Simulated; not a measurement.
## A run on Sn that went wrong

Someone meant to compute Sn with PBEsol, plane waves and PAW and wrote this input.

```yaml
crystal:
  lattice:
    - [-1.59075, 1.59075, 2.91565]
    - [1.59075, -1.59075, 2.91565]
    - [1.59075, 1.59075, -2.91565]
  atoms:
    - { symbol: Sn, position: [0.0, 0.0, 0.0], spin: 2.0 }
basis:
  ecutwfc: 420
kpoints:
  mp_grid: { grid: [18, 18, 18] }
hamiltonian:
  xc: pbesol
scf:
  occupations: { method: gaussian, width: 0.1 }
output:
  forces: true
  stress: true
  eigenvalues: true
  populations: true
magnetization:
  spin_polarized: false
```

Command:

```bash
dft run input.yaml --threads 1 --pin off --max-ram 2560MiB --backend cpu --events-out ev --progress --plain --runs-dir out
```

Output, shortened:

```text
Error: inconsistent input (magnetization.spin_polarized): false but per-atom `spin:`, `per_species`, `initial_magnetization`, `magnetic_field`, or `spin_locking` is set
```

Question: What is the cause?
A. Plain mixing at a large step in a long cell
B. An atom listed twice
C. Lattice vectors converted from bohr twice
D. A key that the program doesn't know
E. Starting moments without spin polarisation

Answer: E. Moments need two spin channels. The cure is the moments removed, as this run is meant to be without spin (a magnetic crystal would need spin polarisation switched on instead).

The change to the input:

```diff
 crystal:
   atoms:
-    - { symbol: Sn, position: [0.0, 0.0, 0.0], spin: 2.0 }
+    - { symbol: Sn, position: [0.0, 0.0, 0.0] }
-magnetization:
-  spin_polarized: false
```

The mended run converges, with no gap, a pressure of -4.11 GPa.

The mended run took 23 s on 1 thread of Intel(R) Xeon(R) Processor @ 2.50GHz (Skylake/Cascade Lake), with other jobs on the host, peak memory 0.45 GiB.

This form isn't the element's structure at ambient conditions.